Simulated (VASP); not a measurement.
Runs of VASP 6.6.1 on BP. Symmetry: P6_3mc, No. 186, hexagonal system. Conventional cell: a = 3.188 Å, b = 3.188 Å, c = 5.290 Å, α = 90.00°, β = 90.00°, γ = 120.00°. P (site symmetry 3m) is surrounded by 4 B at 1.96 to 1.98 Å. Around B (site symmetry 3m) lie 4 P at 1.96 to 1.98 Å. Measurements of this composition are mostly on another form, of space group No. 216.

| level | gap on the mesh (eV) | pressure (GPa) | relaxed volume (Å³/atom) |
| --- | --- | --- | --- |
| revPBE+D4 | (a) | 0.0 | (b) |
| revPBE+D3(BJ) | 1.17 | 0.0 | 11.25 |
| revPBE+D2 | 1.24 | 0.0 | 11.53 |
| revPBE+D3 | 1.26 | 0.0 | 11.61 |
| revPBE | 1.29 | 0.0 | 11.89 |

Alike in all rows: task relaxation of cell and atoms; potentials or basis VASP PAW PBE potentials, release 64 (P, B); no spin polarisation; cell relaxed; k mesh 7 × 7 × 4; cutoff (eV) 600; smearing fermi-dirac 0.05 eV.

Q: Estimate the missing entries.

A: (a) 1.12; (b) 11.14.

Caveats: the PAW data sets were made with another functional, which shifts forces and pressure a little; an odd mesh through Γ misses points on the zone boundary, where band edges often lie.

Runs at the PBE level aren't shown here.

Wall-clock times with 4 atoms in the input: revPBE+D3 cell relaxation, 21 s; revPBE+D2 cell relaxation, 27 s; revPBE cell relaxation, 29 s; revPBE+D3(BJ) cell relaxation, 29 s; revPBE+D4 cell relaxation, 33 s. They ran on one MPI rank of AMD EPYC 9R45 (Zen 5). Each time covers all that its run computed. The hosts were shared with other jobs.
